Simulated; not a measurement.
CH4 (I-43m) from a database of computed structures, relaxed with r2SCAN+rVV10. It is cubic, I-43m (No. 217); conventional cell a = 4.505 Å, 9.15 Å³ an atom. H is surrounded by 1 C at 1.09 Å; C is surrounded by 4 H at 1.09 Å.

```yaml
crystal:
  lattice:
    - [-2.25269, 2.25269, 2.25269]
    - [2.25269, -2.25269, 2.25269]
    - [2.25269, 2.25269, -2.25269]
  atoms:
    - { symbol: H, position: [0.00000, 0.00000, 0.72093] }
    - { symbol: H, position: [0.72093, 0.00000, 0.00000] }
    - { symbol: H, position: [0.00000, 0.72093, 0.00000] }
    - { symbol: H, position: [0.27907, 0.27907, 0.27907] }
    - { symbol: C, position: [0.00000, 0.00000, 0.00000] }
```

5 runs of the program on this cell differ in the functional (and in the settings that go with it). Levels are in eV from each run's valence top; v1 is the last filled band, c1 the first empty one.

Run A, mean stress +0.2 GPa (compression positive):

| point | v2 | v1 | c1 | c2 |
| --- | --- | --- | --- | --- |
| Γ | 0.00 | 0.00 | 8.50 | 13.37 |
| H | -1.06 | -1.06 | 11.37 | 11.37 |
| N | -0.49 | -0.03 | 10.33 | 11.84 |
| P | -0.80 | -0.80 | 11.91 | 11.91 |

Run B, mean stress +2.0 GPa (compression positive):

| point | v2 | v1 | c1 | c2 |
| --- | --- | --- | --- | --- |
| Γ | 0.00 | 0.00 | 7.95 | 12.58 |
| H | -1.04 | -1.04 | 10.76 | 10.76 |
| N | -0.48 | -0.03 | 9.70 | 11.13 |
| P | -0.78 | -0.78 | 11.19 | 11.19 |

Run C, mean stress +0.7 GPa (compression positive):

| point | v2 | v1 | c1 | c2 |
| --- | --- | --- | --- | --- |
| Γ | 0.00 | 0.00 | 9.46 | 14.37 |
| H | -1.11 | -1.11 | 12.19 | 12.19 |
| N | -0.51 | -0.04 | 11.25 | 12.78 |
| P | -0.83 | -0.83 | 12.81 | 12.81 |

Run D, mean stress -0.7 GPa (compression positive):

| point | v2 | v1 | c1 | c2 |
| --- | --- | --- | --- | --- |
| Γ | 0.00 | 0.00 | 12.78 | 18.02 |
| H | -1.19 | -1.19 | 15.42 | 15.42 |
| N | -0.56 | -0.04 | 14.62 | 16.28 |
| P | -0.89 | -0.89 | 16.25 | 16.25 |

Run E, mean stress +0.7 GPa (compression positive):

| point | v2 | v1 | c1 | c2 |
| --- | --- | --- | --- | --- |
| Γ | 0.00 | 0.00 | 10.23 | 15.16 |
| H | -1.12 | -1.12 | 12.97 | 12.97 |
| N | -0.52 | -0.04 | 12.03 | 13.57 |
| P | -0.84 | -0.84 | 13.59 | 13.59 |

Q: Match the runs to PBE, r2SCAN, HSE06, DDH-PBE0, PBE0.

A: A is r2SCAN, B is PBE, C is HSE06, D is DDH-PBE0, E is PBE0. In order of the gap: PBE 7.95, r2SCAN 8.50, HSE06 9.46, PBE0 10.23, DDH-PBE0 12.78 eV.

The values are computed, spin-unpolarised, and not measurements.

The program warns that its thresholds are loose for a hybrid's stress.

The meshes of the hybrids are coarse, so their gaps aren't converged to the digits shown.

Timing: 8 timed runs behind this (inputs of 5 atoms) needed 0.71 to 7.3 s of wall time each (median 3.2 s), on 4 threads of Arm Neoverse V2. Among them: PBE band structure, 0.71 s; r2SCAN single point, 1 s; PBE0 single point, 3.5 s; HSE06 single point, 3.6 s; r2SCAN+rVV10 relaxation, 7.3 s. Launch command: `dft run input.yaml --threads 4 --pin off --max-ram 5529MiB --backend cpu --events-out ev --progress --plain --runs-dir out`. This isn't a like-for-like benchmark. The hosts were shared with other jobs. The program was a development build.
